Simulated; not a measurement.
BiF₃, DFT, LDA, all-electron LAPW, scalar-relativistic, run on 1 thread of Arm Neoverse V2 on a shared host.

The cell comes from COD entry 7202529, which wasn't checked; take it as a given geometry. The listed cell was then made from it by scaling, straining or moving an atom.

Command: `dft run input.yaml --threads 1 --pin off --max-ram 4096MiB --backend cpu --events-out ev --progress --plain --runs-dir out`

```yaml
crystal:
  lattice:
    - [0.0, 2.9118071808, 2.9118071808]
    - [2.9118071808, 0.0, 2.9118071808]
    - [2.9118071808, 2.9118071808, 0.0]
  atoms:
    - { symbol: Bi, position: [0.0, 0.0, 0.0] }
    - { symbol: F, position: [0.5, 0.5, 0.5] }
    - { symbol: F, position: [0.25, 0.25, 0.25] }
    - { symbol: F, position: [0.75, 0.75, 0.75] }
kpoints:
  mp_grid: { grid: [8, 8, 8] }
  band_path:
    path:
      - [0.0, 0.0, 0.0]
      - [0.5, 0.0, 0.5]
      - [0.625, 0.25, 0.625]
      - [0.375, 0.375, 0.75]
      - [0.0, 0.0, 0.0]
      - [0.5, 0.5, 0.5]
      - [0.5, 0.25, 0.75]
      - [0.5, 0.0, 0.5]
    npoints: 5
scf:
  occupations: { method: fermi_dirac, width: 0.01 }
hamiltonian:
  xc: lda
  pseudopotentials: { kind: all_electron, lapw: { basis_error: 0.0005 } }
output:
  forces: true
  stress: true
  eigenvalues: true
```

Question: How large is the problem that the program sets up?

Answer: 29 irreducible k-points, 537 plane waves at Γ, 41 bands.

Question: Estimate the wall time and the peak memory.

Answer: 27 s of wall time for 9 SCF iterations, with a peak of 0.39 GiB. Times on shared machines scatter by tens of per cent.
